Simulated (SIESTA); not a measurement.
Runs of SIESTA 5.4.2 on CdTe. The structure is hexagonal, space group P6_3mc (No. 186). The conventional cell has a = 4.633 Å, b = 4.633 Å, c = 7.602 Å, α = 90.00°, β = 90.00°, γ = 120.00°. Te (site symmetry 3m) has 4 Cd at 2.84 to 2.85 Å as nearest neighbours. Around Cd (site symmetry 3m) lie 4 Te at 2.84 to 2.85 Å. Measurements of this composition are mostly on another form, of space group No. 216.

```csv
task,level,potentials or basis,gap on the mesh (eV),pressure (GPa),largest force (eV/Å)
band structure,vdW-DF-cx,"PseudoDojo 0.4 standard (PBE files), DZP (energy shift 0.003 Ry; two zetas on semicore shells)",0.83,(b),-
single point,PBEsol,"PseudoDojo 0.4 standard (PBEsol files), DZP (energy shift 0.003 Ry; two zetas on semicore shells)",0.80,-1.6,0.01
band structure,BLYP,"PseudoDojo 0.4 standard (PBE files), DZP (energy shift 0.003 Ry; two zetas on semicore shells)",0.83,2.9,-
band structure,AM05,"PseudoDojo 0.4 standard (PBEsol files), DZP (energy shift 0.003 Ry; two zetas on semicore shells)",(a),-1.2,0.01
```

Alike in all rows: no spin polarisation; cell as given; k mesh 7 × 7 × 4; smearing fermi-dirac 0.05 eV; grid cutoff 800 Ry; energy shift 0.003 Ry.

Problem. Estimate the missing entries.

Solution. (a) 0.88; (b) -1.1.

Caveats: spin-orbit coupling is left out, which moves the levels of the heavy elements; the basis of atomic orbitals isn't converged, which shifts pressures, moduli and gaps; the potentials were made for another functional, which shifts forces and pressure (some runs).

A k mesh can miss the band edges, and the runs leave out spin-orbit coupling on Cd, Te.

Wall-clock times with 4 atoms in the input: BLYP band structure, 46 s; PBEsol single point, 51 s; AM05 band structure, 54 s; vdW-DF-cx band structure, 2.1 min. They ran on one thread of Intel Xeon 6975P-C (Granite Rapids). Launch command of the longest: `siesta < CdTe.fdf > CdTe.out 2>&1`. This isn't a like-for-like benchmark. The hosts were shared, so the times are rough.
